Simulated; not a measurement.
## SiRu under changes of volume

One of the cells (12.399 Å³/atom); the others are scaled copies at fixed shape and fractional positions:

```xyz
2
Lattice="2.9161 0.0000 0.0000 0.0000 2.9161 0.0000 0.0000 0.0000 2.9161" Properties=species:S:1:pos:R:3 pbc="T T T"
Ru    0.0000    0.0000    0.0000
Si    1.4581    1.4581    1.4581
```

The cell comes from a database or a generator and needn't be the stable form of this composition.

| Property | Result |
| --- | --- |
| Program | unnamed code |
| Functional | PBE |
| Dispersion | D4 |
| Potentials or basis | built-in PAW |
| Cutoff | 420 eV (not typed: the program's choice for these potentials) |
| k mesh | 9 × 9 × 9 |
| Occupations | tetrahedron |
| Spin | spin-orbit coupling, no magnetisation |

| volume (Å³/atom) | energy over the lowest point (meV/atom) | pressure (GPa) |
| --- | --- | --- |
| 11.655 | 36.64 | 17.4 |
| 11.903 | 14.70 | 10.6 |
| 12.151 | 2.87 | 4.5 |
| 12.399 | 0.00 | -1.0 |
| 12.647 | 5.20 | -6.1 |
| 12.895 | 17.88 | -10.7 |
| 13.143 | ? | ? |

**Question.** What does the run at 13.143 Å³/atom give?

**Answer.** Energy over the lowest point 37.20 meV/atom; pressure -14.8 GPa.

Worked out: A Birch-Murnaghan fit of order 3 (a polynomial in V^(-2/3)) to the other rows has its minimum at 12.36 Å³/atom with B0 = V·E''(V) = 266 GPa and B' = 4.1. It gives 37.13 meV/atom at 13.143 Å³/atom, against the run's 37.20, and -dE/dV = -14.4 GPa, against -14.8.

Energies are extrapolated to zero smearing.

Caveats: pairwise dispersion overbinds metals, which lowers pressure and volume; with tetrahedron occupations forces and stress needn't match the slope of the energy.

Time and hardware: 7 timed runs behind this (PBE+D4 single point with spin-orbit coupling; inputs of 2 atoms) needed 3.3 to 3.8 s of wall time each (median 3.4 s), on one thread of Arm Neoverse V2. Launch command: `dft run input.yaml --threads 1 --pin off --max-ram 2560MiB --backend cpu --events-out ev --progress --plain --runs-dir out`. The hosts were shared, and the program was a development build.
